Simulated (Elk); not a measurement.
# Moving the functional in KCl

Symmetry: Fm-3m, No. 225, cubic system. Conventional cell: a = 6.293 Å, b = 6.293 Å, c = 6.293 Å, α = 90.00°, β = 90.00°, γ = 90.00°. Around K (site symmetry m-3m) lie 6 Cl at 3.15 Å. Cl (site symmetry m-3m) is surrounded by 6 K at 3.15 Å.

Kept alike: task band structure; k mesh 7 × 7 × 7; occupations fermi-dirac, width 0.05 eV; no spin polarisation. Program: Elk, all-electron APW+lo. The mesh is that of the run's cell of 2 atoms. No spin-orbit coupling.

| run | band gap (eV) |
| --- | --- |
| A | 5.215 |
| B | 8.318 |
| C | 5.047 |
| D | 4.750 |

Gaps are the smaller of the mesh's and the band path's.

**Question.** The runs differ in the functional alone: LDA; PBE; PBEsol; TB-mBJ. Which run is which?

**Answer.** Run A is PBE; run B is TB-mBJ; run C is PBEsol; run D is LDA. The band gap runs from 4.750 (LDA) to 8.318 eV (TB-mBJ). From PBE: LDA -0.465; PBEsol -0.168; TB-mBJ +3.103.

Wall times with 2 atoms in the input: LDA band structure, 10 s; PBEsol band structure, 10 s; PBE band structure, 10 s; TB-mBJ band structure, 34 s. They ran on 2 threads of Arm Neoverse V2. Launch command: `OMP_NUM_THREADS=2 elk`. This isn't a like-for-like benchmark. The hosts were shared with other jobs.
